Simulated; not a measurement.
Runs of the program on CaC2. Symmetry: I4/mmm, No. 139, tetragonal system. The conventional cell has a = 3.869 Å, b = 3.869 Å, c = 6.404 Å, α = 90.00°, β = 90.00°, γ = 90.00°. Ca (site symmetry 4/mmm) has 10 C at 2.58 to 2.81 Å as nearest neighbours. Around C (site symmetry 4mm) lie 1 C at 1.25 Å. The cell comes from a database or a generator and needn't be the stable form of this composition.

```tsv
task	level	k mesh	cutoff (eV)	smearing	level	run kind	gap on the mesh (eV)	V0 of scaled cells (Å³/atom)	B0 (GPa)
band structure	HSE06	6 × 6 × 6	420	fixed	hse06	scf	2.61	-	-
Born charges and dielectric tensor	r2SCAN+D4	10 × 10 × 10	500	fixed	-	-	1.66	-	-
equation of state	r2SCAN	10 × 10 × 10	500	fermi-dirac 0.05 eV	-	-	-	(b)	(c)
equation of state	LDA	10 × 10 × 10	420	fermi-dirac 0.05 eV	-	-	-	(a)	105
equation of state	PBEsol	10 × 10 × 10	420	fermi-dirac 0.05 eV	-	-	-	15.74	97
```

Alike in all rows: potentials or basis built-in PAW; no spin polarisation; cell as given.

Task: Estimate the missing entries.

Result: (a) 15.25; (b) 15.91; (c) 99.

Caveats: the PAW data sets come from PBE, with cores solved anew for the run's functional, which leaves a small shift of forces and pressure; the cell was scaled at fixed shape and fractional positions, which overstates the stiffness of a crystal with free parameters, most of all of layers and chains (some runs).

A k mesh can miss the band edges.

Not every run made on this cell is shown here.

Time and hardware: 5 timed runs behind this (inputs of 3 atoms) took 17 s to 3 min of wall time each (median 40 s), on 1 to 2 threads of various AMD EPYC and Intel Xeon processors, plus one NVIDIA H100 GPU for one of the runs. Of these: PBEsol equation of state, 17 s on 2 threads; r2SCAN equation of state, 2.4 min on 2 threads. Each time covers all that its run computed. The hosts were shared with other jobs. The program was a development build.
